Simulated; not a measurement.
Re: the effect of functional

The system is Re.

```
CELL_PARAMETERS angstrom
2.76080 0.00000 0.00000
-1.38040 2.39092 0.00000
0.00000 0.00000 4.45820
ATOMIC_POSITIONS crystal
Re 0.66667 0.33333 0.75000
Re 0.33333 0.66667 0.25000
```

Alike in all runs:

| Property | Result |
| --- | --- |
| Program | unnamed code |
| Task | band structure |
| Potentials or basis | all-electron LAPW, scalar-relativistic |
| Cutoff | 281 eV (chosen from the basis error) |
| Basis error allowed | 0.001 eV/atom |
| k mesh | 11 × 11 × 6 |
| Occupations | fermi-dirac, width 0.05 eV |
| Spin | no spin polarisation |

Question: One run gave: pressure -10.0 GPa. Which functional did it use?
A. LDA
B. PBEsol
C. r2SCAN

Answer: A.

```csv
functional,pressure (GPa)
PBEsol,-4.1
LDA,-10.0
r2SCAN,-0.4
```

Runs at the PBE level aren't shown here.

Run times: 3 timed runs behind this (inputs of 2 atoms) took 31 to 36 s of wall time each, on one thread of Arm Neoverse V2. The hosts were shared, and the program was a development build.
